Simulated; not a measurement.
# CdH2O2: the effect of strain

The system is CdH2O2.

```
Cd O H
1.0
     3.48037    0.00000    0.00000
    -1.74019    3.01409    0.00000
     0.00000    0.00000    4.64298
Cd O H
1 2 2
Direct
  0.00000 0.00000 0.00000
  0.33333 0.66667 0.24063
  0.66667 0.33333 0.75937
  0.33333 0.66667 0.44904
  0.66667 0.33333 0.55096
```

The cell comes from a database or a generator and needn't be the stable form of this composition.

The cell isn't the ideal one: strained by -1 %.

Alike in all runs:

- Program: an electronic-structure code
- Task: relaxation of the atoms
- Functional: PBE
- Potentials or basis: built-in PAW
- Cutoff: 420 eV (not typed: the program's choice for these potentials)
- k mesh: 7 × 7 × 5
- Occupations: fermi-dirac, width 0.05 eV
- Spin: no spin polarisation

Each run relaxes the cell or the atoms first.

```tsv
strain	gap on the mesh (eV)	pressure (GPa)
-0.01	?	?
0.01	1.71	1.7
0.02	1.67	0.5
```

What does the run with strain -0.01 give?

gap on the mesh 1.79 eV; pressure 4.4 GPa.

Caveats: odd divisions of the mesh miss points on the zone boundary, where band edges often lie, so the gap on the mesh can be too wide; the thresholds are loose for stress.

A k mesh can miss the band edges.

Cost: 3 timed runs behind this (PBE relaxation; inputs of 5 atoms) took 3.2 to 3.6 s of wall time each, on 2 threads of Arm Neoverse V2. Launch command: `dft run input.yaml --threads 2 --pin off --max-ram 5632MiB --backend cpu --events-out ev --progress --plain --runs-dir out`. The hosts were shared, and the program was a development build.
